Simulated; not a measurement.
# Gradients around a point defect in GaN with carbon replacing N

Defect: carbon replacing N, cell charge -1, 48 atoms; a supercell of GaN (wurtzite type, P6_3mc) built from an entry of the Crystallography Open Database (COD) (the entry's cell lengths or inner coordinates differ somewhat from later room-temperature determinations), with all atoms left at the host's positions.

```yaml
crystal:
  lattice:
    - [6.36000, 0.00000, 0.00000]
    - [-4.77000, 8.26188, 0.00000]
    - [0.00000, 0.00000, 10.33200]
  atoms:
    - { symbol: Ga, position: [0.16667, 0.22222, 0.00000] }
    - { symbol: Ga, position: [0.16667, 0.22222, 0.50000] }
    - { symbol: Ga, position: [0.16667, 0.55556, 0.00000] }
    - { symbol: Ga, position: [0.16667, 0.55556, 0.50000] }
    - { symbol: Ga, position: [0.16667, 0.88889, 0.00000] }
    - { symbol: Ga, position: [0.16667, 0.88889, 0.50000] }
    - { symbol: Ga, position: [0.66667, 0.22222, 0.00000] }
    - { symbol: Ga, position: [0.66667, 0.22222, 0.50000] }
    - { symbol: Ga, position: [0.66667, 0.55556, 0.00000] }
    - { symbol: Ga, position: [0.66667, 0.55556, 0.50000] }
    - { symbol: Ga, position: [0.66667, 0.88889, 0.00000] }
    - { symbol: Ga, position: [0.66667, 0.88889, 0.50000] }
    - { symbol: Ga, position: [0.33333, 0.11111, 0.25000] }
    - { symbol: Ga, position: [0.33333, 0.11111, 0.75000] }
    - { symbol: Ga, position: [0.33333, 0.44444, 0.25000] }
    - { symbol: Ga, position: [0.33333, 0.44444, 0.75000] }
    - { symbol: Ga, position: [0.33333, 0.77778, 0.25000] }
    - { symbol: Ga, position: [0.33333, 0.77778, 0.75000] }
    - { symbol: Ga, position: [0.83333, 0.11111, 0.25000] }
    - { symbol: Ga, position: [0.83333, 0.11111, 0.75000] }
    - { symbol: Ga, position: [0.83333, 0.44444, 0.25000] }
    - { symbol: Ga, position: [0.83333, 0.44444, 0.75000] }
    - { symbol: Ga, position: [0.83333, 0.77778, 0.25000] }
    - { symbol: Ga, position: [0.83333, 0.77778, 0.75000] }
    - { symbol: C, position: [0.16667, 0.22222, 0.18750] }
    - { symbol: N, position: [0.16667, 0.22222, 0.68750] }
    - { symbol: N, position: [0.16667, 0.55556, 0.18750] }
    - { symbol: N, position: [0.16667, 0.55556, 0.68750] }
    - { symbol: N, position: [0.16667, 0.88889, 0.18750] }
    - { symbol: N, position: [0.16667, 0.88889, 0.68750] }
    - { symbol: N, position: [0.66667, 0.22222, 0.18750] }
    - { symbol: N, position: [0.66667, 0.22222, 0.68750] }
    - { symbol: N, position: [0.66667, 0.55556, 0.18750] }
    - { symbol: N, position: [0.66667, 0.55556, 0.68750] }
    - { symbol: N, position: [0.66667, 0.88889, 0.18750] }
    - { symbol: N, position: [0.66667, 0.88889, 0.68750] }
    - { symbol: N, position: [0.33333, 0.11111, 0.43750] }
    - { symbol: N, position: [0.33333, 0.11111, 0.93750] }
    - { symbol: N, position: [0.33333, 0.44444, 0.43750] }
    - { symbol: N, position: [0.33333, 0.44444, 0.93750] }
    - { symbol: N, position: [0.33333, 0.77778, 0.43750] }
    - { symbol: N, position: [0.33333, 0.77778, 0.93750] }
    - { symbol: N, position: [0.83333, 0.11111, 0.43750] }
    - { symbol: N, position: [0.83333, 0.11111, 0.93750] }
    - { symbol: N, position: [0.83333, 0.44444, 0.43750] }
    - { symbol: N, position: [0.83333, 0.44444, 0.93750] }
    - { symbol: N, position: [0.83333, 0.77778, 0.43750] }
    - { symbol: N, position: [0.83333, 0.77778, 0.93750] }
```

Sites (sets of like atoms) are named by element and the number of their first atom in this list.

The defect sits at fractional position (0.1667, 0.2222, 0.1875).

Method: Kohn–Sham DFT, PBE, plane waves and PAW, scalar-relativistic, 420 eV cutoff, Γ-centred 4×3×2 k-points, Fermi–Dirac smearing 0.01 eV, cell charge -1.

V_zz is the principal component of the electric field gradient with the largest magnitude, η = (V_xx − V_yy)/V_zz and C_Q = eQV_zz/h.

Moments used: Q(69Ga) = 171.0 mb; Q(14N) = 20.44 mb. A dash for C_Q marks nuclei without such a moment.

The last gradient column comes from a run on the pure host: its own cell of 4 atoms at the same lattice, PBE, 12×12×7 k-points, atoms as given. Small differences can come from the two k-meshes. Its pressure is 7 GPa.

Task: List the sites by distance from the defect with their parameters.

Result: The run is not spin-polarised.

```
site  atoms alike  distance (Å)  V_zz (10²¹ V/m²)     η  C_Q (MHz)  V_zz (η) in the pure host
   C            1          0.00             -0.23  0.80          –             N 0.071 (0.00)
 Ga1            1          1.94             -7.96  0.01      -32.9               -0.24 (0.00)
Ga15            1          1.95             -7.48  0.03      -30.9               -0.24 (0.00)
Ga19            1          1.95             -7.32  0.16      -30.2               -0.24 (0.00)
Ga13            1          1.95             -7.30  0.15      -30.2               -0.24 (0.00)
 N39            1          3.17             -0.73  0.19     -0.363               0.071 (0.00)
 N32            1          6.07             -0.19  0.62     -0.092               0.071 (0.00)
Ga18            1          6.64             -0.50  0.10      -2.05               -0.24 (0.00)
```

The nearest sites are listed, then the nearest (where missing) and the farthest of each element: 8 of 48 sites, with |V_zz| up to 1.72 on the others.

Against the pure host, among the host's own atoms, the gradient tensor moves most on Ga1 at 1.94 Å, by 7.72 along its most changed direction (V_zz from -0.24 to -7.96); on Ga18, the farthest listed (6.64 Å), it moves by 0.26. On Ga15, Ga19 and Ga13 the largest value lies along another axis than in the host, so the two V_zz can't be compared directly. On N39 and N32 the defect's part outweighs the host's, and V_zz turns sign along the same axis.

The impurity has 4 Ga at 1.94–1.95 Å.

The defect repeats with the cell of 48 atoms, so it feels its images. N32 and Ga18 lie about as near to a second image as to the first, so V_zz and η there (zeros too) aren't those beside a lone defect. The shape of the repeated cell lowers the symmetry of the defect's site from 3m to 1, so η and the spread among like neighbours partly reflect the cell. A uniform background compensates the cell's charge. The cell keeps the host's lattice, and with the defect in it the PBE pressure is 7 GPa (in a charged cell this depends on the convention for the mean potential). The neighbours have not yet relaxed around the defect (largest force 1.1 eV/Å), and relaxing can change the values around it severalfold.

Of two timed runs behind this (inputs of 4 to 48 atoms), the shorter needed 19 s of wall time and the longer 57 s, on 1 to 4 threads of AMD EPYC 9R14 (Zen 4) or Arm Neoverse N1. Launch command of the longer: `dft run input.yaml --threads 4 --pin off --max-ram 8192MiB --backend cpu --events-out ev --progress --plain --runs-dir out`. The machines were shared, and the program was a development build.
